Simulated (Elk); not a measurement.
An Elk run on Ti with settings drawn from a wide range, so not all are converged; totals and levels move with the basis, and no second program has checked them. The calculation used DFT, PBE, all-electron APW+lo, Dirac cores, scalar-relativistic bands (Elk 11.2.3 with local patches). Elk's input is in atomic units.

Command: `OMP_NUM_THREADS=1 elk` The run took about 14 s on 1 thread of a shared machine.

```
tasks
  0
  110
  115
  21

xctype
  20

rgkmax
  9

gmaxvr
  14

lmaxapw
  8

lmaxo
  8

lmaxi
  2

nrmtscf
  1

nempty
  6

epspot
  1e-06

epsengy
  0.0001

maxscl
  100

swidth
  0.002

stype
  3

lradstp
  4

mixtype
  3

hmaxvr
  6

tforce
  .true.

sppath
  './'

avec
  0.00000000000 3.83614403299 3.83614403299
  3.83614403299 0.00000000000 3.83614403299
  3.83614403299 3.83614403299 0.00000000000

atoms
  1
  'Ti.in'
  1
  0.000000000000 0.000000000000 0.000000000000   0.000 0.000 0.000

ngridk
  14 14 14

plot1d
  8 30
  0.0000000000 0.0000000000 0.0000000000
  0.5000000000 0.0000000000 0.5000000000
  0.6250000000 0.2500000000 0.6250000000
  0.3750000000 0.3750000000 0.7500000000
  0.0000000000 0.0000000000 0.0000000000
  0.5000000000 0.5000000000 0.5000000000
  0.5000000000 0.2500000000 0.7500000000
  0.5000000000 0.0000000000 0.5000000000
```

Muffin-tin radii in the species files: Ti 2.40 bohr.

The geometry is COD entry 1534878, unchecked; take it as a test cell.

Problem. What does the run give?

Solution. It converged; total energy -853.8162 Ha, charge error 0.0007 e; sphere charges Ti 20.41 e; gap none; Ti core levels 1s 4861.9, 2s 530.8, 2p1/2 441.9, 2p3/2 436.2 eV below the Fermi level; 14 SCF iterations.
